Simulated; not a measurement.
A plane-wave DFT run (scalar-relativistic PAW potentials unless the input names others): input and command.

```yaml
crystal:
  lattice:
    - [3.8480526193, 0.0, 0.0]
    - [0.0, 3.8480526193, 0.0]
    - [0.0, 0.0, 3.8480526193]
  atoms:
    - { symbol: Sc, position: [0.0, 0.0, 0.0] }
    - { symbol: Al, position: [0.5, 0.0, 0.5] }
    - { symbol: Al, position: [0.0, 0.5, 0.5] }
    - { symbol: Al, position: [0.5, 0.5, 0.0] }
basis:
  ecutwfc: 420
kpoints:
  mp_grid: { grid: [10, 10, 10] }
hamiltonian:
  xc: lda
scf:
  occupations: { method: fermi_dirac, width: 0.15 }
  mixing: { algorithm: anderson, beta: 0.005, ndim: 1 }
  max_iter: 50
output:
  forces: true
  eigenvalues: true
  stress: true
```

```bash
dft run input.yaml --threads 1 --pin off --max-ram 3072MiB --backend cpu --events-out ev --progress --plain --runs-dir out
```

Abridged log:
```
band count auto-derived: 15 (N_el = 20.0; filled up to band 10; 14 by the electrons, moments and atoms)
Pseudopotentials: kind: paw
Pseudopotential: Sc, paw, valence charge 11, recommended cutoff 420 eV (normal)
Pseudopotential: Al, paw, valence charge 3, recommended cutoff 420 eV (normal)
Functional definition: SPW92
Crystal: 4 atoms, lattice volume = 56.980 Å³
Basis set: ecut = 420 eV, 1141 PW (Γ)
Bands: 15, of which v1, the nominal top of the filled ones, is band 10 counted from 1 (9 counted from 0)
Symmetry: 48 space group operations
Space group: Pm-3m (ITA 221), of the structure as read, at distance tolerance 3.8e-5 Å
k-points: 56 of 1000
Initial density: superposition of atomic densities (neutral atoms: chi_scale 0, normalization atom), corrected by the library's trained network
Initial wavefunctions: pseudopotential atomic-orbital guess
Functional: x = slater, c = lda
SCF iter   1: F=—  HF=-3629.267299 eV  |F-HF|=—  |Δ(HF+E_count)|=         —  Δρ=5.36e-3  dr2=3.13e-2  ethr=1.77e-3  ⟨swp⟩=5.5  Hψ=4890  notcnv=0
SCF iter   2: F=—  HF=-3629.267094 eV  |F-HF|=—  |Δ(HF+E_count)|=   2.06e-4  Δρ=5.31e-3  dr2=3.03e-2  ethr=1.56e-4  ⟨swp⟩=1.0  Hψ=1288  notcnv=0
SCF iter   3: F=—  HF=-3629.267018 eV  |F-HF|=—  |Δ(HF+E_count)|=   7.61e-5  Δρ=5.28e-3  dr2=3.00e-2  ethr=1.52e-4  ⟨swp⟩=1.0  Hψ=840  notcnv=0
SCF iter   4: F=—  HF=-3629.266942 eV  |F-HF|=—  |Δ(HF+E_count)|=   7.56e-5  Δρ=5.26e-3  dr2=2.98e-2  ethr=1.50e-4  ⟨swp⟩=1.0  Hψ=840  notcnv=0
SCF iter   5: F=—  HF=-3629.266867 eV  |F-HF|=—  |Δ(HF+E_count)|=   7.45e-5  Δρ=5.24e-3  dr2=2.95e-2  ethr=1.49e-4  ⟨swp⟩=1.0  Hψ=840  notcnv=0
SCF iter   6: F=—  HF=-3629.266793 eV  |F-HF|=—  |Δ(HF+E_count)|=   7.40e-5  Δρ=5.22e-3  dr2=2.93e-2  ethr=1.48e-4  ⟨swp⟩=1.0  Hψ=840  notcnv=0
SCF iter   7: F=—  HF=-3629.266720 eV  |F-HF|=—  |Δ(HF+E_count)|=   7.36e-5  Δρ=5.20e-3  dr2=2.90e-2  ethr=1.46e-4  ⟨swp⟩=1.0  Hψ=840  notcnv=0
SCF iter   8: F=—  HF=-3629.266647 eV  |F-HF|=—  |Δ(HF+E_count)|=   7.28e-5  Δρ=5.18e-3  dr2=2.88e-2  ethr=1.45e-4  ⟨swp⟩=1.0  Hψ=840  notcnv=0
   ...
SCF iter  29: F=—  HF=-3629.265248 eV  |F-HF|=—  |Δ(HF+E_count)|=   6.11e-5  Δρ=4.76e-3  dr2=2.41e-2  ethr=1.21e-4  ⟨swp⟩=1.0  Hψ=840  notcnv=0
SCF iter  30: F=—  HF=-3629.265187 eV  |F-HF|=—  |Δ(HF+E_count)|=   6.12e-5  Δρ=4.74e-3  dr2=2.39e-2  ethr=1.20e-4  ⟨swp⟩=1.0  Hψ=840  notcnv=0
SCF iter  31: F=—  HF=-3629.265127 eV  |F-HF|=—  |Δ(HF+E_count)|=   5.98e-5  Δρ=4.72e-3  dr2=2.37e-2  ethr=5.00e-6  ⟨swp⟩=1.0  Hψ=1904  notcnv=0
Mixer restart at iter 31: flushing history
iteration 31: the SCF's residuals had fallen too slowly under its mixing. It goes on by minimising its free energy, and can end on another state than longer mixing would; under `scf.algorithm: density_mixing` no SCF does so, but by `scf.convergence.dm_fallback`
SCF iter  32: F=—  HF=-3629.258826 eV  |F-HF|=—  |Δ(HF+E_count)|=   6.30e-3  Δρ=1.46e-3  dr2=3.71e-3  ethr=5.00e-6  ⟨swp⟩=3.4  Hψ=7301  notcnv=0
SCF iter  33: F=—  HF=-3629.257703 eV  |F-HF|=—  |Δ(HF+E_count)|=   1.12e-3  Δρ=2.59e-4  dr2=3.56e-5  ethr=5.00e-6  ⟨swp⟩=3.0  Hψ=4699  notcnv=0
SCF iter  34: F=—  HF=-3629.257688 eV  |F-HF|=—  |Δ(HF+E_count)|=   1.53e-5  Δρ=2.29e-5  dr2=4.53e-7  ethr=1.78e-7  ⟨swp⟩=2.0  Hψ=2932  notcnv=0
SCF iter  35: F=-3629.257688 eV  HF=-3629.257688 eV  |F-HF|=3.64e-9  |Δ(HF+E_count)|=   1.29e-7  Δρ=2.08e-6  dr2=4.06e-9  ethr=5.00e-10  ⟨swp⟩=3.0  Hψ=2720  notcnv=0
SCF iter  36: F=-3629.257688 eV  HF=-3629.257688 eV  |F-HF|=3.64e-9  |Δ(HF+E_count)|=  9.09e-13  Δρ=2.08e-6  dr2=4.06e-9  ethr=2.03e-11  ⟨swp⟩=2.0  Hψ=2793  notcnv=0
SCF 1 converged in 36 iterations: F = -3629.257688 eV  dr2 = 4.06e-9
SCF converged after 36 iterations
Free energy (F): -3629.257688 eV
Harris-Foulkes:  -3629.257688 eV  (|F-HF|=3.64e-9)
Internal energy: -3629.175766 eV  (E = F + TS)
E sigma→0 (E₀):  -3629.216727 eV
Entropy (-TS):   -0.081922 eV (-20.480 meV/atom)
Fermi energy:    11.128816 eV
--- Forces (eV/Å), atoms counted from 1 ---
  atom   1  Sc     0.00000000     0.00000000     0.00000000
  atom   2  Al     0.00000000     0.00000000     0.00000000
  atom   3  Al     0.00000000     0.00000000     0.00000000
  atom   4  Al     0.00000000     0.00000000     0.00000000
--- Stress (GPa, compression-positive) ---
       18.000010       0.000000       0.000000
        0.000000      18.000010       0.000000
        0.000000       0.000000      18.000010
  P = ⅓ Tr σ = 18.0000 GPa (180.000 kbar)
```

One setting here is unusual or wrong in general: mixing far too weak (scf.mixing: not typed → {"algorithm": "anderson", "beta": 0.005, "ndim": 1}). For this cell it did little harm to the result: the run converged in 36 SCF iterations with an energy at zero smearing within 0.01 meV/atom of the reference's, pressure 18.00 GPa, largest force 0.000 eV/Å, no gap on the mesh. A reference run on usual settings, whose relaxation ended at this geometry, converged, and the end of its own relaxation has pressure 18.00 GPa, largest force 0.000 eV/Å, no gap on the mesh (its cell was held, or driven to that pressure on purpose).

The run took 8.3 s on 1 thread of Intel(R) Xeon(R) 6975P-C (Granite Rapids), with other jobs on the host, peak memory 0.41 GiB.